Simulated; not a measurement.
## Cd2TeSe under changes of volume

One of the cells (32.025 Å³/atom); the others are scaled copies at fixed shape and fractional positions:

```xyz
4
Lattice="4.4999 0.0000 0.0000 0.0000 4.4999 0.0000 0.0000 0.0000 6.3264" Properties=species:S:1:pos:R:3 pbc="T T T"
Te    0.0000    0.0000    3.1632
Cd    0.0000    2.2499    1.4697
Cd    2.2499    0.0000    4.8567
Se    2.2499    2.2499    0.0000
```

The cell comes from a database or a generator and needn't be the stable form of this composition.

```yaml
Program: an electronic-structure code
Functional: LDA
Potentials_or_basis: built-in PAW
Cutoff: "420 eV (not typed: the program's choice for these potentials)"
k_mesh: 6 × 6 × 4
Occupations: fermi-dirac, width 0.05 eV
Spin: no spin polarisation
```

| volume (Å³/atom) | energy over the lowest point (meV/atom) | pressure (GPa) | largest force (eV/Å) |
| --- | --- | --- | --- |
| 30.104 | 0.00 | -0.3 | 0.004 |
| 30.744 | 3.30 | -1.3 | 0.015 |
| 31.385 | 10.37 | -2.2 | 0.024 |
| 32.025 | 20.76 | -3.0 | 0.032 |
| 32.666 | 34.09 | -3.7 | 0.039 |
| 33.306 | 50.01 | -4.3 | 0.045 |
| 33.947 | ? | ? | ? |

Q: What does the run at 33.947 Å³/atom give?

A: Energy over the lowest point 68.20 meV/atom; pressure -4.8 GPa; largest force 0.049 eV/Å.

Worked out: A Birch-Murnaghan fit of order 3 (a polynomial in V^(-2/3)) to the other rows has its minimum at 29.92 Å³/atom, just outside them, with B0 = V·E''(V) = 51 GPa and B' = 4.8 at fixed shape and positions, which overstates the stiffness. It gives 68.24 meV/atom at 33.947 Å³/atom, against the run's 68.20, and -dE/dV = -4.8 GPa, against -4.8.

Energies are extrapolated to zero smearing.

Caveats: the PAW data sets come from PBE, with cores solved anew for the run's functional, which leaves a small shift of forces and pressure.

Time and hardware: 7 timed runs behind this (LDA single point; inputs of 4 atoms) took 7.5 to 11 s of wall time each (median 8.1 s), on one thread of Intel Xeon at 2.3 GHz. Launch command: `dft run input.yaml --threads 1 --pin off --max-ram 3584MiB --backend cpu --events-out ev --progress --plain --runs-dir out`. The hosts were shared, and the program was a development build.
